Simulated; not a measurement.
# CdTe (F-43m): notebook, part 3 of 3

Earlier steps stand in the parts before.

### Step 5. Band structure, r2SCAN0

The input, input.yaml:

```yaml
crystal:
  lattice:
    - [0.0, 3.205, 3.205]
    - [3.205, 0.0, 3.205]
    - [3.205, 3.205, 0.0]
  atoms:
    - { symbol: Te, position: [0.75, 0.75, 0.75] }
    - { symbol: Cd, position: [0.0, 0.0, 0.0] }
hamiltonian:
  xc: r2scan0
  pseudopotentials: { kind: paw }
kpoints:
  mp_grid: { grid: [4, 4, 4] }
  band_path:
    path:
      - [[0.0, 0.0, 0.0], [0.5, 0.0, 0.5], [0.5, 0.25, 0.75], [0.375, 0.375, 0.75], [0.0, 0.0, 0.0], [0.5, 0.5, 0.5], [0.625, 0.25, 0.625], [0.5, 0.25, 0.75], [0.5, 0.5, 0.5], [0.375, 0.375, 0.75]]
      - [[0.625, 0.25, 0.625], [0.5, 0.0, 0.5]]
    npoints: 4
scf:
  occupations: { method: fermi_dirac, width: 0.05 }
  n_extra_bands: 6
output:
  forces: true
  stress: true
  eigenvalues: true
  fatbands: false
```

Potentials or basis: built-in PAW.

Command:

```sh
dft run input.yaml --threads 2 --pin off --max-ram 5632MiB --backend cpu --events-out ev --progress --plain --runs-dir out
```

Output:

```text
Warning: output.stress: scf.convergence.dr2_threshold = 1e-7 eV (the SCF's general default) is looser than the 2e-10 eV advised for a printed stress (1e-10 eV for each atom of the cell: 2). What an SCF threshold leaves in a stress goes as its square root, and in the free energy as the threshold itself, and one threshold admits the most on a small cell: of the crystals measured, under no hybrid functional and no lock of the moments, on runs that ended without the residual-converged pass, on stresses that held no estimate of that error, the worst erred by over 100 MPa in a component at 1e-7 eV an atom and by under 5 at 1e-10. Set scf.convergence.dr2_threshold to 2e-10 eV or tighter. The threshold is an SCF's pass mark: one that does not reach it within its budget of iterations ends unconverged, or closes short of it on a stop that the run arms, and scf.convergence.dr2_threshold's page says what that costs each kind of run
Warning: output.stress: scf.exx.energy_threshold = 1e-6 eV is looser than the 2e-8 eV advised for a stress under a hybrid functional (1e-8 eV for each atom of the cell: 2). Every SCF of the exchange loop can meet its threshold on dr2 while the loop round them stops early: no threshold on dr2 bounds what that leaves in the stress. Set scf.exx.energy_threshold to 2e-8 eV or tighter. The threshold is the loop's pass mark: a loop that does not reach it within its budget of cycles ends unconverged, and scf.exx.energy_threshold's page has the law
Warning: RAYON_NUM_THREADS=2 ignored (pool sized by the plan → 2); use --threads N
scf.n_extra_bands = 6 over 18 filled bands (N_el = 36.0): the run solves 24 bands
Engine: dft, x86_64-unknown-linux-gnu
Pseudopotentials: kind: paw
Pseudopotential: Te, paw, valence charge 16, recommended cutoff 500 eV (meta_gga), Te.paw
Pseudopotential: Cd, paw, valence charge 20, recommended cutoff 500 eV (meta_gga), Cd.paw
Functional definition: r2SCAN0
  parameter a = 0.25
  parameter k0 = 0.174
  parameter k1 = 0.065
  parameter a1 = 4.9479
  exchange = (1 - a)*r2scan_x(k0 = k0, k1 = k1, a1 = a1) + a*exact_x
  correlation = r2scan_c
Crystal: 2 atoms, lattice volume = 65.844 Å³
Basis set: ecut = 500 eV, 1687 PW (Γ), exchange–correlation on 144×144×144 points (64 copies of the dense FFT grid, shifted against one another)
Bands: 24, of which v1, the nominal top of the filled ones, is band 18 counted from 1 (17 counted from 0)
Symmetry: 24 space group operations
Space group: F-43m (ITA 216), of the structure as read, at distance tolerance 4.0e-5 Å
k-points: 8 of 64 (time reversal used)
Non-local potential: Te, projectors of the file, l = 0: 2, l = 1: 2, l = 2: 2, l = 3: 2
Non-local potential: Cd, projectors of the file, l = 0: 3, l = 1: 2, l = 2: 2, l = 3: 1
PAW form: soft (Blöchl's): semilocal exchange-correlation on the pseudo side does not see the compensation charge
PAW frozen core: Te, regenerated for the run's functional, and the local potential with it (the file was generated under x = pbe(κ = 0.804, μ = 0.2195149727645171), c = pbe(β = 0.06672455060314922))
PAW frozen core: Cd, regenerated for the run's functional, and the local potential with it (the file was generated under x = pbe(κ = 0.804, μ = 0.2195149727645171), c = pbe(β = 0.06672455060314922))
PAW one-centre angular grid: Te, 590 points (default); XC on 160 Gauss nodes
PAW one-centre angular grid: Cd, 590 points (default); XC on 160 Gauss nodes
Initial density: superposition of atomic densities (neutral atoms: chi_scale 0, normalization atom), corrected by the library's trained network
Initial wavefunctions: pseudopotential atomic-orbital guess
Functional: x = r2scan, c = r2scan; τ floored in thin density (d = 2e-4 eV/Å³), warm-up for x = 0.75 r2scan + 0.25 exact, c = r2scan; τ floored in thin density (d = 2e-4 eV/Å³)
SCF iter   1: F=—  HF=-15264.028090 eV  |F-HF|=—  |Δ(HF+E_count)|=         —  Δρ=4.53e-3  dr2=6.50e-3  dr2_τ=1.17e-2  ethr=1.77e-3  ⟨swp⟩=12.9  Hψ=929  notcnv=0
preconditioner: auto → none  [insulator: Δε(μ)=1.337 eV  Ē_g=13.695 eV  σ=0.050 eV  W_gap=1.00  n_scr=14 (ndim 8)  ℏωp=19.4 eV  f_vac=0.180  D(μ)=0.00/eV (n_scr^D=0)]
SCF iter   2: F=—  HF=-15264.037879 eV  |F-HF|=—  |Δ(HF+E_count)|=   9.79e-3  Δρ=2.39e-3  dr2=1.58e-3  dr2_τ=3.27e-4  ethr=1.81e-5  ⟨swp⟩=3.8  Hψ=493  notcnv=0  defer=3
SCF iter   3: F=—  HF=-15264.038836 eV  |F-HF|=—  |Δ(HF+E_count)|=   9.57e-4  Δρ=9.05e-4  dr2=4.03e-4  dr2_τ=2.40e-5  ethr=4.39e-6  ⟨swp⟩=3.1  Hψ=414  notcnv=0  defer=1
iter 4 solved again at ethr=1.05e-8 eV; its pass at ethr=1.12e-6 eV (dr2=3.80e-6 eV) is discarded
SCF iter   4: F=-15264.038839 eV  HF=-15264.038840 eV  |F-HF|=9.50e-7  |Δ(HF+E_count)|=   3.43e-6  Δρ=8.55e-5  dr2=3.74e-6  dr2_τ=1.03e-7  ethr=1.05e-8  ⟨swp⟩=3.0  Hψ=806  notcnv=0
SCF 1 stopped early in 4 iterations: F = -15264.038839 eV  dr2 = 3.74e-6
Initial density: handed on by an earlier stage of this run
Initial wavefunctions: those handed on with the density
Functional: x = 0.75 r2scan + 0.25 exact, c = r2scan; τ floored in thin density (d = 2e-4 eV/Å³)
Frozen-core exchange: fock
SCF iter   1: F=—  HF=-15263.922566 eV  |F-HF|=—  |Δ(HF+E_count)|=         —  Δρ=3.01e-3  dr2=4.33e-3  dr2_τ=8.18e-4  ethr=1.04e-7  ⟨swp⟩=8.9  Hψ=974  notcnv=0
preconditioner: auto → none  [insulator: Δε(μ)=2.651 eV  Ē_g=16.062 eV  σ=0.050 eV  W_gap=1.00  n_scr=14 (ndim 8)  ℏωp=19.4 eV  f_vac=0.182  D(μ)=0.00/eV (n_scr^D=0)]
SCF iter   2: F=—  HF=-15263.921994 eV  |F-HF|=—  |Δ(HF+E_count)|=   5.72e-4  Δρ=5.46e-4  dr2=6.76e-4  dr2_τ=5.88e-6  ethr=1.04e-7  ⟨swp⟩=4.0  Hψ=635  notcnv=0
SCF iter   3: F=—  HF=-15263.926406 eV  |F-HF|=—  |Δ(HF+E_count)|=   4.41e-3  Δρ=4.62e-4  dr2=1.24e-4  dr2_τ=4.44e-6  ethr=1.04e-7  ⟨swp⟩=4.0  Hψ=576  notcnv=0
SCF iter   4: F=—  HF=-15263.926409 eV  |F-HF|=—  |Δ(HF+E_count)|=   3.02e-6  Δρ=1.17e-4  dr2=2.57e-5  dr2_τ=4.16e-7  ethr=1.04e-7  ⟨swp⟩=3.0  Hψ=410  notcnv=0
SCF iter   5: F=—  HF=-15263.926532 eV  |F-HF|=—  |Δ(HF+E_count)|=   1.23e-4  Δρ=9.34e-5  dr2=8.90e-6  dr2_τ=8.59e-8  ethr=1.35e-8  ⟨swp⟩=4.1  Hψ=550  notcnv=0
SCF iter   6: F=-15263.926530 eV  HF=-15263.926530 eV  |F-HF|=2.12e-8  |Δ(HF+E_count)|=   1.75e-6  Δρ=1.15e-5  dr2=1.37e-6  dr2_τ=1.36e-8  ethr=1.35e-8  ⟨swp⟩=3.0  Hψ=373  notcnv=0
SCF 2 stopped early in 6 iterations: F = -15263.926530 eV  dr2 = 1.37e-6
hybrid outer 1: dexx = +5.323e-3 eV, tail = 3.04e-5 eV
Frozen-core exchange: fock
SCF iter   1: F=—  HF=-15263.926682 eV  |F-HF|=—  |Δ(HF+E_count)|=         —  Δρ=4.36e-5  dr2=1.14e-6  dr2_τ=2.98e-7  ethr=4.22e-7  ⟨swp⟩=4.0  Hψ=434  notcnv=0
preconditioner: auto → none  [insulator: Δε(μ)=2.711 eV  Ē_g=16.029 eV  σ=0.050 eV  W_gap=1.00  n_scr=14 (ndim 8)  ℏωp=19.4 eV  f_vac=0.182  D(μ)=0.00/eV (n_scr^D=0)]
SCF iter   2: F=—  HF=-15263.926682 eV  |F-HF|=—  |Δ(HF+E_count)|=   1.88e-7  Δρ=1.49e-5  dr2=1.47e-7  dr2_τ=7.56e-9  ethr=2.88e-9  ⟨swp⟩=3.1  Hψ=423  notcnv=0
SCF iter   3: F=—  HF=-15263.926682 eV  |F-HF|=—  |Δ(HF+E_count)|=   3.29e-7  Δρ=6.58e-6  dr2=5.18e-8  dr2_τ=1.34e-9  ethr=2.20e-10  ⟨swp⟩=4.1  Hψ=465  notcnv=0  defer=1
SCF iter   4: F=-15263.926682 eV  HF=-15263.926682 eV  |F-HF|=1.37e-9  |Δ(HF+E_count)|=   1.30e-8  Δρ=1.77e-6  dr2=2.72e-9  dr2_τ=9.36e-11  ethr=1.17e-10  ⟨swp⟩=3.1  Hψ=380  notcnv=0  defer=1
SCF 3 converged in 4 iterations: F = -15263.926682 eV  dr2 = 2.72e-9
  Residual-converged pass: ⟨swp⟩=3.0  Hψ=446  notcnv=0  max |occ|·‖R‖ = 2.2e-6 eV (tolerance 2.4e-6 eV)  dr2=2.58e-9  dr2_τ=9.83e-11  dr2_onsite=2.89e-10  max |Δocc| = 2.6e-20
hybrid outer 2: dexx = +4.614e-7 eV, tail = 1.83e-8 eV, Δε = 1.90e-3 eV (about 7.00e-5 eV left of the loop's levels)
NSCF: frozen V_eff on 42 k-points
hybrid SCF converged: 2 outer / 10 inner (+4 warm-up), last move |dexx| = 4.61e-7 eV, tail = 1.83e-8 eV
Stability not checked: this state was not tested for a lower state beside it, because the functional holds exact exchange (a hybrid, or Hartree-Fock), whose exchange loop this test does not read (fock_operator; see scf.lower_state_search)
Free energy (F): -15263.926682 eV
Frozen-core exchange: fock
Harris-Foulkes:  -15263.926682 eV  (|F-HF|=1.37e-9)
Internal energy: -15263.926682 eV  (E = F + TS)
E sigma→0 (E₀):  -15263.926682 eV
Fermi energy:    8.342912 eV
--- Per-component energies (eV) ---
  E_band       = -906.214239
  E_kinetic    = 688.303784
  E_local      = -5351.296694  (includes V_loc(G=0)·N_el)
  E_nonlocal   = -277.019204
  E_hartree    = 2709.553221
  E_xc         = -220.509317
  E_vxc        = -273.801825  (∫ρ·V_xc dr)
  E_exx        = -148.659013  (= α·E_x^exact, valence–valence)
  E_paw        = -8708.639469  (= ΣΔE_a)
  E_vpaw       = -830.730338  (= ΣTr[D̂ρ^β])
  E_aug_tail   = -0.000032  (compensation charges beyond the density's cutoff)
  E_vtau       = 16.537719  (kinetic-family band-sum trace: ∫τ·v_τ [+ j·A + Jᵃ·Aᵃ] dr)
  E_ewald      = -3954.745301
  E_core_change = -0.914662  (= ΣΔE_core)
  E_smearing   = -0.000000  (= −TS)
  E_closure    = 0.000006  (closes the sum)
  Σ components = -15263.926682   (vs F -15263.926682, Δ=0.00e0)
--- Forces (eV/Å), atoms counted from 1 ---
  atom   1  Te     0.00000000    -0.00000000    -0.00000000
  atom   2  Cd    -0.00000000     0.00000000     0.00000000
  max |Σ_I F_I| component: 1.39e-16 eV/Å
--- Stress (GPa, compression-positive) ---
        2.906706       0.000000      -0.000000
       -0.000000       2.906706       0.000000
       -0.000000       0.000000       2.906706
  P = ⅓ Tr σ = 2.9067 GPa (29.067 kbar)
--- Band table (eV; the first three rows and the last of 8) ---
  k-point 0: bands = ["-102.5285", "-61.6058", "-61.6058", "-61.6058", "-31.9780", "-31.9780", "-31.9780", "-31.9643", "-31.9643", "-5.7317", "-3.1059", "-3.1059", "-3.1059", "-2.8049", "-2.8049", "6.9598", "6.9598", "6.9598", "9.6710", "13.3837", "13.3837", "13.3837", "16.4656", "18.5157"]
  k-point 1: bands = ["-102.5283", "-61.6058", "-61.6058", "-61.6057", "-31.9780", "-31.9779", "-31.9779", "-31.9641", "-31.9641", "-5.5108", "-3.0659", "-3.0659", "-2.8374", "-2.8060", "-2.8060", "3.9614", "6.4657", "6.4657", "10.8125", "13.9915", "13.9915", "14.2397", "17.1243", "17.3982"]
  k-point 2: bands = ["-102.5284", "-61.6058", "-61.6058", "-61.6056", "-31.9780", "-31.9777", "-31.9777", "-31.9640", "-31.9640", "-5.3097", "-3.0340", "-3.0340", "-2.7975", "-2.7975", "-2.2922", "1.8851", "6.0551", "6.0551", "10.5817", "13.9548", "13.9548", "15.7777", "17.8912", "19.5831"]
  k-point 7: bands = ["-102.5283", "-61.6058", "-61.6057", "-61.6055", "-31.9781", "-31.9779", "-31.9773", "-31.9640", "-31.9638", "-5.1961", "-2.9687", "-2.9595", "-2.8398", "-2.8059", "-1.9834", "2.2575", "4.2222", "4.4082", "13.2099", "13.3218", "14.5517", "15.0307", "19.2117", "20.5613"]
```

Wall time 4.7 min (2 threads of Intel Xeon at 2.70GHz, shared host); peak memory 1.2 GiB.

What came out:

* Free energy: -15263.9267 eV
* Pressure: 2.9 GPa
* Band gap on the k mesh: 2.71 eV, direct
* Band gap along the path: 2.71 eV, direct

Levels at the corners of the path, in eV from the valence-band top:
```
point  band 14  band 15  band 16  band 17  band 18  band 19  band 20  band 21  band 22  band 23
    Γ    -9.76    -9.76     0.00     0.00     0.00     2.71     6.42     6.42     6.42     9.51
    X    -9.73    -9.04    -4.88    -2.19    -2.19     4.02     4.32    11.25    11.71    11.71
    W    -9.77    -8.94    -4.70    -2.74    -2.55     6.25     6.36     7.59     8.07    12.25
    K    -9.75    -8.99    -4.74    -3.01    -1.81     4.50     6.37     9.43     9.64    10.09
    Γ    -9.76    -9.76     0.00     0.00     0.00     2.71     6.42     6.42     6.42     9.51
    L    -9.76    -9.25    -5.07    -0.90    -0.90     3.62     7.00     7.00     8.82    10.93
    U    -9.75    -8.99    -4.74    -3.01    -1.81     4.50     6.37     9.43     9.64    10.09
    W    -9.77    -8.94    -4.70    -2.74    -2.55     6.25     6.36     7.59     8.07    12.25
    L    -9.76    -9.25    -5.07    -0.90    -0.90     3.62     7.00     7.00     8.82    10.93
    K    -9.75    -8.99    -4.74    -3.01    -1.81     4.50     6.37     9.43     9.64    10.09
    U    -9.75    -8.99    -4.74    -3.01    -1.81     4.50     6.37     9.43     9.64    10.09
    X    -9.73    -9.04    -4.88    -2.19    -2.19     4.02     4.32    11.25    11.71    11.71
```

Caveat: the k mesh is coarse (spacing up to 0.42 Å⁻¹), so the values aren't converged, least of all with exact exchange; spin-orbit coupling is left out, which moves the levels of the heavy elements; the PAW data sets come from PBE, with cores solved anew for the run's functional, which leaves a small shift of forces and pressure; the thresholds are loose for stress.

### Step 6. Band structure, r2SCANh

Edit input.yaml of step 5 so:

```diff
@@ -9,3 +9,3 @@
 hamiltonian:
-  xc: r2scan0
+  xc: r2scanh
   pseudopotentials: { kind: paw }
```

Potentials or basis: built-in PAW.

Command:

```sh
dft run input.yaml --threads 2 --pin off --max-ram 5632MiB --backend cpu --events-out ev --progress --plain --runs-dir out
```

Run time: 4.9 min. Hardware: 2 threads of Intel Xeon at 2.70GHz, shared host; peak memory 1.2 GiB.

The run converged. Its results:

```yaml
Free_energy: -15263.9840 eV
Pressure: 3.2 GPa
Band_gap_on_the_k_mesh: 1.90 eV, direct
Band_gap_along_the_path: 1.90 eV, direct
```

Levels at the corners of the path, in eV from the valence-band top:
```csv
point,band 15,band 16,band 17,band 18,band 19,band 20,band 21,band 22
Γ,-8.96,0.00,0.00,0.00,1.90,5.58,5.58,5.58
X,-8.33,-4.67,-2.09,-2.09,3.29,3.51,10.28,10.68
W,-8.24,-4.51,-2.61,-2.45,5.41,5.46,6.71,7.24
K,-8.28,-4.54,-2.87,-1.73,3.71,5.50,8.52,8.69
Γ,-8.96,0.00,0.00,0.00,1.90,5.58,5.58,5.58
L,-8.51,-4.85,-0.87,-0.87,2.81,6.14,6.14,7.97
U,-8.28,-4.54,-2.87,-1.73,3.71,5.50,8.52,8.69
W,-8.24,-4.51,-2.61,-2.45,5.41,5.46,6.71,7.24
L,-8.51,-4.85,-0.87,-0.87,2.81,6.14,6.14,7.97
K,-8.28,-4.54,-2.87,-1.73,3.71,5.50,8.52,8.69
U,-8.28,-4.54,-2.87,-1.73,3.71,5.50,8.52,8.69
X,-8.33,-4.67,-2.09,-2.09,3.29,3.51,10.28,10.68
```

Caveat: the k mesh is coarse (spacing up to 0.42 Å⁻¹), so the values aren't converged, least of all with exact exchange; spin-orbit coupling is left out, which moves the levels of the heavy elements; the PAW data sets come from PBE, with cores solved anew for the run's functional, which leaves a small shift of forces and pressure; the thresholds are loose for stress.

### Step 7. Overview

| level | spin | k mesh | cutoff (eV) | points for each segment of the path | mesh quality | gap on the mesh (eV) | pressure (GPa) |
| --- | --- | --- | --- | --- | --- | --- | --- |
| r2SCAN | SOC, no magnetisation | 5 × 5 × 5 | 500 | 14 | not flagged | 1.12 | 3.3 |
| BLYP | off | 7 × 7 × 7 | 420 | 14 | not flagged | 0.78 | 6.9 |
| r2SCAN | off | 7 × 7 × 7 | 500 | 14 | not flagged | 1.39 | 3.2 |
| r2SCAN0 | off | 4 × 4 × 4 | 500 | 4 | coarse | 2.71 | 2.9 |
| r2SCANh | off | 4 × 4 × 4 | 500 | 4 | coarse | 1.90 | 3.2 |

Alike in all rows: task band structure; potentials or basis built-in PAW; cell as given; smearing fermi-dirac 0.05 eV.

Caveats: some runs use coarse meshes; the PAW data sets come from PBE, with cores solved anew for the run's functional, which leaves a small shift of forces and pressure; spin-orbit coupling is left out, which moves the levels of the heavy elements (some runs); the thresholds are loose for stress (some runs).

Absolute energies hang on the potentials; compare differences alone.

### Step 8. How close it comes

Step 2. A measured gap of CdTe is 1.607 eV (0 K; a printed reference work, data compilation); the calculated 1.12 eV misses it by -0.49 eV. The value is that of r2SCAN, without temperature or zero-point motion.

Step 3. A measured gap of CdTe is 1.607 eV (0 K; a printed reference work, data compilation); the calculated 0.78 eV misses it by -0.83 eV. Spin-orbit coupling on Cd, Te is left out. The value is that of BLYP, without temperature or zero-point motion. Semilocal functionals fall short of measured gaps as a rule.

Step 4. Measured gap of CdTe: 1.607 eV (0 K; a printed reference work, data compilation). This calculation gives 1.39 eV (-0.22 eV). Spin-orbit coupling on Cd, Te is left out. The value is that of r2SCAN, without temperature or zero-point motion.
